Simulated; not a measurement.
## SiOs: convergence with n extra bands

Input of the first run (n extra bands 1); the others differ in this setting and in those tied to it:

The input input.yaml:

```yaml
crystal:
  lattice:
    - [2.937789, 0.0, 0.0]
    - [0.0, 2.937789, 0.0]
    - [0.0, 0.0, 2.937789]
  atoms:
    - { symbol: Os, position: [0.0, 0.0, 0.0] }
    - { symbol: Si, position: [0.5, 0.5, 0.5] }
kpoints:
  mp_grid: { grid: [9, 9, 9] }
scf:
  occupations: { method: fermi_dirac, width: 0.05 }
  n_extra_bands: 1
hamiltonian:
  xc: pbe
  pseudopotentials: { kind: all_electron, lapw: { basis_error: 0.001 } }
output:
  forces: true
  stress: true
  eigenvalues: true
```

Potentials or basis: all-electron LAPW, scalar-relativistic.

The run is started by

```sh
$ dft run input.yaml --threads 1 --pin off --max-ram 3072MiB --backend cpu --events-out ev --progress --plain --runs-dir out
```

The cell comes from a database or a generator and needn't be the stable form of this composition.

Hardware: 1 thread of Intel(R) Xeon(R) Processor @ 2.50GHz (Skylake/Cascade Lake), with other jobs on the host.

| n extra bands | energy less the tightest run, at zero smearing (meV/atom) | SCF cycles | CPU time (s) | peak memory (GiB) |
| --- | --- | --- | --- | --- |
| 1 | 0.01 | 9 | 17 | 0.32 |
| 2 | 0.01 | 9 | 17 | 0.32 |
| 4 | 0.01 | 9 | 18 | 0.32 |
| 8 | 0.00 | 9 | 21 | 0.33 |
| 16 | 0.00 | 9 | 24 | 0.34 |
| 32 | 0.00 | 9 | 36 | 0.37 |

Against the tightest run, the energy stays within 1 meV/atom from 1 on. The tightest run that finished is the yardstick and may itself not be fully converged.

The run has no spin-orbit coupling, so splittings on Os are missing.
